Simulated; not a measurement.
# VO2: a relaxation, part 2 of 2

The task: find the equilibrium cell of VO2, and whether it has a gap.

DFT PBEsol, scalar-relativistic, plane waves, PAW. Earlier steps stand in the parts before.

## 4. Variant: hubbard.sites [{species: V, l: d, u_eff: 5.0}], hubbard.double_counting fll

The COD entry's cell or inner coordinates are ideal or old and differ from later refinements, so a difference from it is no clean test against experiment.

The input, input.yaml:

```yaml
crystal:
  lattice:
    - [4.53, 0.0, 0.0]
    - [0.0, 4.53, 0.0]
    - [0.0, 0.0, 2.869]
  atoms:
    - { symbol: V, position: [0.0, 0.0, 0.0], spin: 0.9 }
    - { symbol: V, position: [0.5, 0.5, 0.5], spin: 0.9 }
    - { symbol: O, position: [0.305, 0.305, 0.0] }
    - { symbol: O, position: [0.195, 0.805, 0.5] }
    - { symbol: O, position: [0.695, 0.695, 0.0] }
    - { symbol: O, position: [0.805, 0.195, 0.5] }
basis:
  ecutwfc: 420
kpoints:
  mp_grid: { grid: [8, 8, 12] }
hamiltonian:
  xc: pbesol
  hubbard: { sites: [{ species: V, l: d, u_eff: 5.0 }], double_counting: fll }
scf:
  occupations: { method: gaussian, width: 0.1 }
output:
  forces: true
  eigenvalues: true
  stress: true
magnetization:
  spin_polarized: true
relax:
  adjacent_minimum: "off"
  f_tol: 0.005
  max_steps: 80
  cell: { stress_tol: 0.05 }
```

Command:

```sh
dft run input.yaml --threads 4 --pin off --max-ram 10240MiB --backend cpu --events-out ev --progress --plain --runs-dir out
```

Standard output:

```text
Warning: RAYON_NUM_THREADS=4 ignored (pool sized by the plan → 4); use --threads N
V: projections on atomic orbitals take those of the free atom [Ne] 3s2 3p6 3d3 4s2, of charge +0.00 (hamiltonian.pseudopotentials.projection_atoms); the dataset's partial waves leave at most 5.8e-7 of an orbital's norm unspanned inside its sphere
O: projections on atomic orbitals take those of the free atom [He] 2s2 2p4, of charge +0.00 (hamiltonian.pseudopotentials.projection_atoms); the dataset's partial waves leave at most 1.9e-8 of an orbital's norm unspanned inside its sphere
Engine: dft, aarch64-unknown-linux-gnu
Pseudopotentials: kind: paw
Pseudopotential: V, paw, valence charge 13, recommended cutoff 420 eV (normal), V.paw
Pseudopotential: O, paw, valence charge 6, recommended cutoff 420 eV (normal), O.paw
Functional definition: PBEsol
  exchange = pbesol_x
  correlation = pbesol_c
Crystal: 6 atoms, lattice volume = 58.874 Å³
Basis set: ecut = 420 eV, 1153 PW (Γ), exchange–correlation on 64×64×40 points (8 copies of the dense FFT grid, shifted against one another)
Bands: 32, of which v1, the nominal top of the filled ones, is band 25 counted from 1 (24 counted from 0)
Symmetry: 16 space group operations
Space group: P42/mnm (ITA 136), of the structure as read, at distance tolerance 3.9e-5 Å
Magnetic group: BNS 136.495 (UNI 1155), of the structure as read, at distance tolerance 3.9e-5 Å
k-points: 105 of 768
Non-local potential: V, projectors of the file, l = 0: 3, l = 1: 2, l = 2: 3, l = 3: 1
Non-local potential: O, projectors of the file, l = 0: 2, l = 1: 2, l = 2: 1
PAW form: soft (Blöchl's): semilocal exchange-correlation on the pseudo side does not see the compensation charge
PAW frozen core: V, regenerated for the run's functional, and the local potential with it (the file was generated under x = pbe(κ = 0.804, μ = 0.2195149727645171), c = pbe(β = 0.06672455060314922))
PAW frozen core: O, regenerated for the run's functional, and the local potential with it (the file was generated under x = pbe(κ = 0.804, μ = 0.2195149727645171), c = pbe(β = 0.06672455060314922))
PAW one-centre angular grid: V, 590 points (default); XC on 64 Gauss nodes
PAW one-centre angular grid: O, 110 points (default); XC on 64 Gauss nodes
Initial density: superposition of atomic densities (chi_scale 0.1, normalization cell, long waves kept (reshape's long-wave potential 0.00 eV rms))
Starting moments: Σ|m| = 1.8 μB on 2 of 6 sites
Initial wavefunctions: pseudopotential atomic-orbital guess
Functional: x = pbesol(κ = 0.804, μ = 0.12345679012345678), c = pbesol(β = 0.046)
iter 1 solved again at ethr=2.80e-3 eV; its pass at ethr=3.10e-3 eV (dr2=1.40e0 eV) is discarded
SCF iter   1: F=—  HF=-8007.919682 eV  |F-HF|=—  |Δ(HF+E_count)|=         —  Δρ=4.10e-2 (↑3.01e-2 ↓4.10e-2)  dr2=1.40e0  dr2_m=3.35e-1  M=2.000 μB ∫|m|=2.702 μB  β_m=1.00  ethr=2.80e-3  ⟨swp⟩=1.0  Hψ=31721  notcnv=0
preconditioner: auto → Kerker (q_TF=auto, 2.655 Å⁻¹)  [metal: Δε(μ)=0.007 eV  Ē_g=9.683 eV  σ=0.100 eV  W_gap=0.04  n_scr=18 (ndim 8)  ℏωp=28.2 eV  f_vac=0.000  D(μ)=3.86/eV (n_scr^D=38)]
spin=Collinear: Kerker preconditioning applied to the charge; magnetization (m = ρ↑ − ρ↓) channel mixes plain (no charge-response kernel on spin).
SCF iter   2: F=—  HF=-8008.133859 eV  |F-HF|=—  |Δ(HF+E_count)|=   2.14e-1  Δρ=2.14e-2 (↑2.14e-2 ↓1.98e-2)  dr2=7.35e-1  dr2_m=3.24e-2  M=2.000 μB ∫|m|=3.073 μB  β_m=1.00  ethr=2.80e-3  ⟨swp⟩=2.3  Hψ=9447  notcnv=0
SCF iter   3: F=—  HF=-8008.278364 eV  |F-HF|=—  |Δ(HF+E_count)|=   1.45e-1  Δρ=1.38e-2 (↑1.38e-2 ↓1.21e-2)  dr2=3.19e-1  dr2_m=1.08e-2  M=2.000 μB ∫|m|=3.258 μB  β_m=1.00  ethr=1.47e-3  ⟨swp⟩=2.0  Hψ=8788  notcnv=0  defer=12
SCF iter   4: F=—  HF=-8008.384895 eV  |F-HF|=—  |Δ(HF+E_count)|=   1.07e-1  Δρ=7.08e-3 (↑7.08e-3 ↓4.75e-3)  dr2=3.63e-2  dr2_m=5.19e-3  M=2.000 μB ∫|m|=3.337 μB  β_m=1.00  ethr=6.38e-4  ⟨swp⟩=2.0  Hψ=11668  notcnv=0  defer=14
SCF iter   5: F=—  HF=-8008.532929 eV  |F-HF|=—  |Δ(HF+E_count)|=   1.48e-1  Δρ=7.61e-3 (↑7.61e-3 ↓1.99e-3)  dr2=2.46e-2  dr2_m=8.24e-3  M=2.000 μB ∫|m|=3.441 μB  β_m=1.00  ethr=7.26e-5  ⟨swp⟩=2.2  Hψ=12900  notcnv=0  defer=184
SCF iter   6: F=—  HF=-8008.673860 eV  |F-HF|=—  |Δ(HF+E_count)|=   1.41e-1  Δρ=7.59e-3 (↑7.59e-3 ↓2.02e-3)  dr2=2.04e-2  dr2_m=5.82e-3  M=2.000 μB ∫|m|=3.482 μB  β_m=1.00  ethr=4.92e-5  ⟨swp⟩=1.6  Hψ=9579  notcnv=0  defer=184
SCF iter   7: F=—  HF=-8008.796669 eV  |F-HF|=—  |Δ(HF+E_count)|=   1.23e-1  Δρ=2.15e-3 (↑1.81e-3 ↓2.15e-3)  dr2=1.06e-3  dr2_m=1.49e-3  M=2.000 μB ∫|m|=3.499 μB  β_m=0.30  ethr=4.08e-5  ⟨swp⟩=2.1  Hψ=12979  notcnv=0  defer=201
Mixer restart at iter 7: flushing history
spin-set hold released at iteration 7 (site moments contracting): the magnetisation degrees of freedom join the quasi-Newton model from the next iteration; the mixer history was flushed
SCF iter   8: F=—  HF=-8009.596839 eV  |F-HF|=—  |Δ(HF+E_count)|=         —  Δρ=1.78e-2 (↑1.78e-2 ↓3.76e-3)  dr2=4.82e-2  dr2_m=5.98e-2  M=2.000 μB ∫|m|=3.274 μB  β_m=1.00  ethr=2.12e-6  ⟨swp⟩=2.2  Hψ=11091  notcnv=0  defer=200
Mixer restart at iter 8: flushing history
SCF iter   9: F=—  HF=-8009.245650 eV  |F-HF|=—  |Δ(HF+E_count)|=   3.51e-1  Δρ=4.88e-3 (↑4.88e-3 ↓1.60e-3)  dr2=1.94e-2  dr2_m=3.08e-3  M=2.000 μB ∫|m|=3.152 μB  β_m=0.30  ethr=1.00e-4  ⟨swp⟩=2.3  Hψ=12731  notcnv=0  defer=349
SCF iter  10: F=—  HF=-8009.244858 eV  |F-HF|=—  |Δ(HF+E_count)|=   7.92e-4  Δρ=2.81e-3 (↑2.81e-3 ↓1.87e-3)  dr2=5.30e-3  dr2_m=1.66e-3  M=2.000 μB ∫|m|=3.145 μB  β_m=0.48  ethr=3.88e-5  ⟨swp⟩=1.7  Hψ=7710  notcnv=0  defer=335
SCF iter  11: F=—  HF=-8009.245868 eV  |F-HF|=—  |Δ(HF+E_count)|=   1.01e-3  Δρ=1.89e-3 (↑1.89e-3 ↓9.68e-4)  dr2=2.06e-3  dr2_m=7.51e-4  M=2.000 μB ∫|m|=3.111 μB  β_m=0.61  ethr=1.06e-5  ⟨swp⟩=2.0  Hψ=8223  notcnv=0  defer=335
Mixer restart at iter 11: flushing history
SCF iter  12: F=—  HF=-8015.552692 eV  |F-HF|=—  |Δ(HF+E_count)|=         —  Δρ=8.69e-2 (↑8.69e-2 ↓7.61e-3)  dr2=1.14e0  dr2_m=1.11e0  M=2.000 μB ∫|m|=2.698 μB  β_m=1.00  ethr=4.13e-6  ⟨swp⟩=3.0  Hψ=13114  notcnv=0  defer=335
Mixer restart at iter 12: flushing history
SCF iter  13: F=—  HF=-8009.421065 eV  |F-HF|=—  |Δ(HF+E_count)|=    6.13e0  Δρ=8.71e-3 (↑8.71e-3 ↓4.42e-3)  dr2=4.69e-2  dr2_m=6.27e-3  M=2.000 μB ∫|m|=2.606 μB  β_m=0.61  ethr=1.00e-4  ⟨swp⟩=2.6  Hψ=15706  notcnv=0  defer=389
SCF iter  14: F=—  HF=-8009.424056 eV  |F-HF|=—  |Δ(HF+E_count)|=   2.99e-3  Δρ=3.74e-3 (↑3.74e-3 ↓3.45e-3)  dr2=1.35e-2  dr2_m=1.37e-3  M=2.000 μB ∫|m|=2.589 μB  β_m=0.77  ethr=9.37e-5  ⟨swp⟩=2.1  Hψ=9793  notcnv=0  defer=401
SCF iter  15: F=—  HF=-8009.426928 eV  |F-HF|=—  |Δ(HF+E_count)|=   2.87e-3  Δρ=3.18e-3 (↑3.18e-3 ↓1.28e-3)  dr2=8.96e-3  dr2_m=6.74e-4  M=2.000 μB ∫|m|=2.552 μB  β_m=0.78  ethr=2.70e-5  ⟨swp⟩=2.1  Hψ=10773  notcnv=0  defer=399
SCF iter  16: F=—  HF=-8009.426796 eV  |F-HF|=—  |Δ(HF+E_count)|=   1.31e-4  Δρ=5.19e-4 (↑4.65e-4 ↓5.19e-4)  dr2=1.02e-4  dr2_m=8.95e-5  M=2.000 μB ∫|m|=2.534 μB  β_m=0.89  ethr=1.79e-5  ⟨swp⟩=2.2  Hψ=9386  notcnv=0  defer=397
SCF iter  17: F=—  HF=-8009.427035 eV  |F-HF|=—  |Δ(HF+E_count)|=   2.39e-4  Δρ=1.52e-4 (↑1.52e-4 ↓1.02e-4)  dr2=5.19e-6  dr2_m=6.06e-6  M=2.000 μB ∫|m|=2.519 μB  β_m=0.94  ethr=2.04e-7  ⟨swp⟩=2.0  Hψ=10930  notcnv=0  defer=397
SCF iter  18: F=—  HF=-8009.427050 eV  |F-HF|=—  |Δ(HF+E_count)|=         —  Δρ=6.99e-5 (↑6.99e-5 ↓4.13e-5)  dr2=1.68e-6  dr2_m=1.15e-6  M=2.000 μB ∫|m|=2.515 μB  β_m=1.00  ethr=1.04e-8  ⟨swp⟩=2.2  Hψ=11740  notcnv=0  defer=397
Mixer restart at iter 18: flushing history
SCF iter  19: F=—  HF=-8008.182736 eV  |F-HF|=—  |Δ(HF+E_count)|=         —  Δρ=5.44e-2 (↑5.44e-2 ↓2.22e-5)  dr2=7.40e-1  dr2_m=3.99e-1  M=2.000 μB ∫|m|=3.127 μB  ethr=1.00e-4  ⟨swp⟩=1.5  Hψ=8852  notcnv=0  defer=397
Mixer restart at iter 19: flushing history
SCF iter  20: F=—  HF=-8009.427050 eV  |F-HF|=—  |Δ(HF+E_count)|=         —  Δρ=8.67e-5 (↑8.67e-5 ↓3.12e-5)  dr2=5.11e-6  dr2_m=9.53e-7  M=2.000 μB ∫|m|=2.515 μB  β_m=0.94  ethr=3.36e-9  ⟨swp⟩=6.1  Hψ=19515  notcnv=0  defer=109
SCF iter  21: F=—  HF=-8009.427051 eV  |F-HF|=—  |Δ(HF+E_count)|=   1.67e-6  Δρ=7.46e-5 (↑6.09e-5 ↓7.46e-5)  dr2=9.05e-6  dr2_m=8.78e-8  M=2.000 μB ∫|m|=2.515 μB  β_m=0.75  ethr=3.36e-9  ⟨swp⟩=2.1  Hψ=13672  notcnv=0  defer=110
SCF iter  22: F=—  HF=-8009.427050 eV  |F-HF|=—  |Δ(HF+E_count)|=   1.47e-6  Δρ=3.53e-5 (↑3.53e-5 ↓7.64e-6)  dr2=6.17e-7  dr2_m=1.97e-7  M=2.000 μB ∫|m|=2.514 μB  β_m=0.84  ethr=3.36e-9  ⟨swp⟩=2.0  Hψ=11338  notcnv=0  defer=110
iter 23 did not close the SCF: its close was put off for a magnetic moment that had not settled (scf_convergence_deferred on its scf_iter line)
SCF iter  23: F=-8009.427050 eV  HF=-8009.427050 eV  |F-HF|=2.89e-9  |Δ(HF+E_count)|=   1.84e-7  Δρ=8.91e-6 (↑8.46e-6 ↓8.91e-6)  dr2=2.37e-8  dr2_m=3.05e-8  M=2.000 μB ∫|m|=2.514 μB  β_m=0.83  ethr=2.00e-10  ⟨swp⟩=5.9  Hψ=27446  notcnv=0
SCF iter  24: F=-8009.427050 eV  HF=-8009.427050 eV  |F-HF|=1.17e-9  |Δ(HF+E_count)|=   2.78e-8  Δρ=1.82e-6 (↑1.82e-6 ↓1.68e-6)  dr2=7.28e-10  dr2_m=1.38e-9  M=2.000 μB ∫|m|=2.513 μB  ethr=4.74e-11  ⟨swp⟩=1.9  Hψ=20485  notcnv=0
SCF 1 converged in 24 iterations: F = -8009.427050 eV  dr2 = 7.28e-10
relax step   1: F+E_penalty+E_count = -8009.42705004 eV  Δ(F+E_penalty+E_count) = +0.000e0 eV  max|allowed force component| = 5.590e-1 eV/Å  Δτ_max = 0.0000 Å  P = +5.477 GPa  Ω = 58.874 Å³  (24 SCF iters, dr2 threshold 1.00e-7 eV, accepted)
[... from here on, the SCF cycles and remarks between the steps are left out ...]
relax step   2: F+E_penalty+E_count = -8009.53680465 eV  Δ(F+E_penalty+E_count) = -1.098e-1 eV  max|allowed force component| = 4.859e-1 eV/Å  Δτ_max = 0.0022 Å  P = +1.838 GPa  Ω = 59.323 Å³  energy of the carried Pulay correction = -2.546e-3 eV  (8 SCF iters, dr2 threshold 6.00e-7 eV, accepted)
relax step   3: F+E_penalty+E_count = -8009.61233098 eV  Δ(F+E_penalty+E_count) = -7.553e-2 eV  max|allowed force component| = 1.758e-1 eV/Å  Δτ_max = 0.0217 Å  P = +0.936 GPa  Ω = 59.080 Å³  energy of the carried Pulay correction = -1.169e-3 eV  (7 SCF iters, dr2 threshold 6.00e-7 eV, accepted)
relax step   4: F+E_penalty+E_count = -8009.61787466 eV  Δ(F+E_penalty+E_count) = -5.544e-3 eV  max|allowed force component| = 1.974e-2 eV/Å  Δτ_max = 0.0163 Å  P = -0.488 GPa  Ω = 59.346 Å³  energy of the carried Pulay correction = -2.676e-3 eV  (7 SCF iters, dr2 threshold 6.00e-7 eV, accepted)
relax step   5: F+E_penalty+E_count = -8009.61943148 eV  Δ(F+E_penalty+E_count) = -1.557e-3 eV  max|allowed force component| = 7.157e-3 eV/Å  Δτ_max = 0.0014 Å  P = +0.292 GPa  Ω = 59.155 Å³  energy of the carried Pulay correction = -1.596e-3 eV  (6 SCF iters, dr2 threshold 6.00e-7 eV, accepted)
relax step   6: F+E_penalty+E_count = -8009.61911060 eV  Δ(F+E_penalty+E_count) = +3.209e-4 eV  max|allowed force component| = 5.823e-5 eV/Å  Δτ_max = 0.0006 Å  P = -0.012 GPa  Ω = 59.226 Å³  energy of the carried Pulay correction = -2.000e-3 eV  (4 SCF iters, dr2 threshold 2.77e-7 eV, accepted)
relax step   7: F+E_penalty+E_count = -8009.62836427 eV  Δ(F+E_penalty+E_count) = -9.254e-3 eV  max|allowed force component| = 1.583e-4 eV/Å  Δτ_max = 0.0000 Å  P = +0.226 GPa  Ω = 59.226 Å³  stress off target by 9.00e-1 GPa  SCF on the basis re-selected at this cell (its energy is not comparable with the rows above)  (7 SCF iters)
relax step   8: F+E_penalty+E_count = -8009.62872743 eV  Δ(F+E_penalty+E_count) = -3.632e-4 eV  max|allowed force component| = 1.971e-4 eV/Å  Δτ_max = 0.0005 Å  P = +0.027 GPa  Ω = 59.257 Å³  energy of the carried Pulay correction = -1.618e-4 eV  (5 SCF iters, dr2 threshold 6.00e-7 eV, accepted)
relax step   9: F+E_penalty+E_count = -8009.62869619 eV  Δ(F+E_penalty+E_count) = +3.124e-5 eV  max|allowed force component| = 3.009e-5 eV/Å  Δτ_max = 0.0000 Å  P = -0.000 GPa  Ω = 59.263 Å³  energy of the carried Pulay correction = -1.947e-4 eV  (4 SCF iters, dr2 threshold 8.68e-9 eV, accepted)
relax step  10: F+E_penalty+E_count = -8009.62902920 eV  Δ(F+E_penalty+E_count) = -3.330e-4 eV  max|allowed force component| = 5.376e-5 eV/Å  Δτ_max = 0.0000 Å  P = +0.001 GPa  Ω = 59.263 Å³  stress off target by 3.42e-2 GPa  SCF on the basis re-selected at this cell (its energy is not comparable with the rows above)  (6 SCF iters)
basis re-selected at this cell: Δ(F+E_penalty+E_count) = -3.330e-4 eV, ΔP = +0.001 GPa vs the last step (what re-selecting the basis moved, of the pressure what is left beyond the Pulay correction that the steps carried, after the strain that the cell walked since its last selection, with what the two solves' SCF thresholds leave and, on support functions, any second-order correction that the steps lacked; it is no measure of the basis error at this ecutwfc). This SCF's stress stands 3.42e-2 GPa from its target on what of the cell is left free (relax.cell.stress_tol is 5.00e-2 GPa) and its largest allowed force component is 5.38e-5 eV/Å (relax.f_tol is 5.00e-3 eV/Å): within both
SCF converged after 6 iterations
Magnetization: 2.0000 μB (26.0000 up, 24.0000 down)
Absolute magnetization: 2.5786 μB (∫|ρ↑−ρ↓|, with the PAW one-centre terms)
Spin contamination: 0.0383 ħ² per cell (⟨S²⟩ above its minimum at these occupations)
Per-site moments (μB) at R_I (Å): [(0.8658164562591364, 0.7767111882538019), (0.8658164562591363, 0.7767111882538021), (-0.06486340472275552, 0.7767111882538019), (-0.06486340472275552, 0.7767111882538021), (-0.06486340472275544, 0.7767111882538024), (-0.06486340472275547, 0.7767111882538021)]
Free energy (F): -8009.629029 eV
Harris-Foulkes:  -8009.629029 eV  (|F-HF|=5.46e-12)
Internal energy: -8009.629029 eV  (E = F + TS)
E sigma→0 (E₀):  -8009.629029 eV
Fermi energy:    10.503260 eV
--- Per-component energies (eV) ---
  E_band       = -452.435757
  E_kinetic    = 1366.521765
  E_local      = -3500.683439  (includes V_loc(G=0)·N_el)
  E_nonlocal   = 93.583134
  E_hartree    = 1406.621979
  E_xc         = -549.496973
  E_vxc        = -702.513333  (∫ρ·V_xc dr)
  E_hubbard    = 7.630719  (on-site DFT+U / exact-exchange correction)
  E_vhub       = -0.022482  (the Hubbard potential's part of the band-sum identity)
  E_paw        = -2773.747931  (= ΣΔE_a)
  E_vpaw       = -522.576088  (= ΣTr[D̂ρ^β])
  E_aug_tail   = 0.010416  (compensation charges beyond the density's cutoff)
  E_ewald      = -4060.509210
  E_core_change = 0.440510  (= ΣΔE_core)
  E_smearing   = -0.000000  (= −TS)
  E_closure    = -0.000000  (closes the sum)
  Σ components = -8009.629029   (vs F -8009.629029, Δ=0.00e0)
--- Forces (eV/Å), atoms counted from 1 ---
  atom   1  V     -0.00000000     0.00000000     0.00000000
  atom   2  V      0.00000000     0.00000000     0.00000000
  atom   3  O      0.00005376     0.00005376     0.00000000
  atom   4  O     -0.00005376     0.00005376     0.00000000
  atom   5  O     -0.00005376    -0.00005376     0.00000000
  atom   6  O      0.00005376    -0.00005376     0.00000000
  max |Σ_I F_I| component: 2.17e-18 eV/Å
--- Stress (GPa, compression-positive) ---
       -0.015816       0.000000       0.000000
        0.000000      -0.015816       0.000000
        0.000000       0.000000       0.034190
  P = ⅓ Tr σ = 0.0009 GPa (0.009 kbar)
--- Band table (eV; the first three rows and the last of 210) ---
  k-point 0 ↑: bands = ["-55.6942", "-55.6847", "-29.8307", "-29.8307", "-29.4303", "-29.4050", "-29.3995", "-29.3995", "-8.8133", "-7.1970", "-6.6674", "-6.6674", "2.4853", "3.3307", "4.6544", "5.8134", "5.8134", "6.9999", "6.9999", "7.1848", "7.4962", "8.1229", "9.0040", "9.4429", "9.4429", "9.9924", "11.2375", "11.4188", "11.4188", "12.3843", "13.2426", "15.2893"]
[... 3 lines left out ...]
Occupation matrices written to <dir>
--- Relaxed structure (8 steps of the walk, 8 accepted, 2 SCFs on fresh bases) ---
  F+E_penalty+E_count = -8009.62902920 eV   max|allowed force component| = 5.376e-5 eV/Å   (the final SCF, on the basis selected at the relaxed cell)
  cell:  # Å, volume = 59.2632 Å³
    - [4.440721819006977, 4.476555484536416e-34, 0.0]
    - [4.476555484536416e-34, 4.440721819006977, 0.0]
    - [0.0, 0.0, 3.0052307710885704]
  atoms:
    - { symbol: V, position: [-7.977940930724767e-21, 3.789521942094226e-20, 0.0] }
    - { symbol: V, position: [0.5, 0.5, 0.5] }
    - { symbol: O, position: [0.29982444739637376, 0.29982444739637376, 0.0] }
    - { symbol: O, position: [0.20017555260362624, 0.7998244473963739, 0.5] }
    - { symbol: O, position: [0.7001755526036261, 0.7001755526036261, 0.0] }
    - { symbol: O, position: [0.7998244473963739, 0.20017555260362624, 0.5] }
```

Wall time 87 s (4 threads of Arm Neoverse V1, shared host); peak memory 0.79 GiB.

| run | ending | energy change | pressure (GPa) | gap (eV) | abs. moment (μB) | force (eV/Å) | cycles | time |
| --- | --- | --- | --- | --- | --- | --- | --- | --- |
| step 3 | converged | 0 | 0.0 | 0.00 | 2.31 | 0.00 | - | 59 s |
| variant | converged | +1.45 eV/atom (U changed: no physical gain or loss) | 0.0 | 1.03 | 2.58 | 0.00 | - | 87 s |

Changing the Hubbard U moves the energy by +1.45 eV/atom, and a gap of 1.03 eV opens on the mesh, the absolute moment goes from 2.31 to 2.58 μB and the final volume goes from 57.66 to 59.26 Å³. The U term adds an energy of its own, so the shift says nothing about which run is better. U shifts the shell's levels, filled ones down and empty ones up, which widens the gap here and enlarges the moments. Cost: 87 s against 59 s.

## 5. Outcome

This closing draws on all 2 parts. Changes of volume or cell count from the first structure of part 1.

| quantity | value |
| --- | --- |
| relaxed cell | a = 4.536 Å, b = 4.536 Å, c = 2.802 Å, α = 90.00°, β = 90.00°, γ = 90.00° |
| space group (0.01 Å) | P4_2/mnm (No. 136) |
| volume | 9.61 Å³/atom |
| formation energy (elements from runs with the same settings, not shown) | -2.43 eV/atom |
| total moment | 1.98 μB/cell |
| energy, smearing taken to zero | -1336.3865 eV/atom |
| gap on the mesh | none (metal) |
| remaining pressure | -0.01 GPa |
| step 4, run with hubbard.sites [{species: V, l: d, u_eff: 5.0}], hubbard.double_counting fll (against step 3) | +1.45 eV/atom; a gap of 1.03 eV opens on the mesh; the absolute moment goes from 2.31 to 2.58 μB |

Relaxation lowered the volume by 2.1 %. The shape changed too: the edges of the input's cell moved by +0.1, +0.1, -2.3 %. It is a metal on this mesh. The largest site moment is 0.79 μB.
